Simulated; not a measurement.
Al₂Os (I4/mmm) from a database of computed structures was relaxed with 3 functionals, cell and atoms free, the symmetry of the start kept (meshes: PBE 10×10×10, r2SCAN 10×10×10, PBEsol 10×10×10). Spin-unpolarised throughout; all numbers are computed.

The r2SCAN result:
```
CELL_PARAMETERS angstrom
-1.57853 1.57853 4.15403
1.57853 -1.57853 4.15403
1.57853 1.57853 -4.15403
ATOMIC_POSITIONS crystal
Al 0.33870 0.33870 0.00000
Al 0.66130 0.66130 0.00000
Os 0.00000 0.00000 0.00000
```

Space group I4/mmm (No. 139), tetragonal; conventional cell a = 3.157 Å, c = 8.308 Å, 13.80 Å³ an atom. Al is surrounded by 5 Os at 2.60–2.81 Å and 5 Al at 2.68 Å; Os is surrounded by 10 Al at 2.60–2.81 Å.

(1) How does the cell change with PBE?

(2) What lattice does PBEsol give?

Answers

(1) a = 3.183 Å, c = 8.343 Å; the volume differs by +2.1 % from r2SCAN's. Al has 5 Os at 2.62–2.82 Å and 5 Al at 2.69–2.70 Å; Os has 10 Al at 2.62–2.82 Å.

(2) a = 3.156 Å, c = 8.296 Å; the volume differs by -0.2 % from r2SCAN's. Al is surrounded by 5 Os at 2.60–2.81 Å and 5 Al at 2.67–2.68 Å; Os is surrounded by 10 Al at 2.60–2.81 Å.

Wall time of the runs with 3 atoms in the input: PBE band structure, 5.6 s; PBEsol relaxation, 11 s; PBE relaxation, 12 s; r2SCAN relaxation, 22 s. They ran on 2 threads of Intel Xeon Platinum 8259CL (Skylake/Cascade Lake). The times give a sense of scale, and aren't a controlled comparison. The hosts were shared, and the program was a development build.
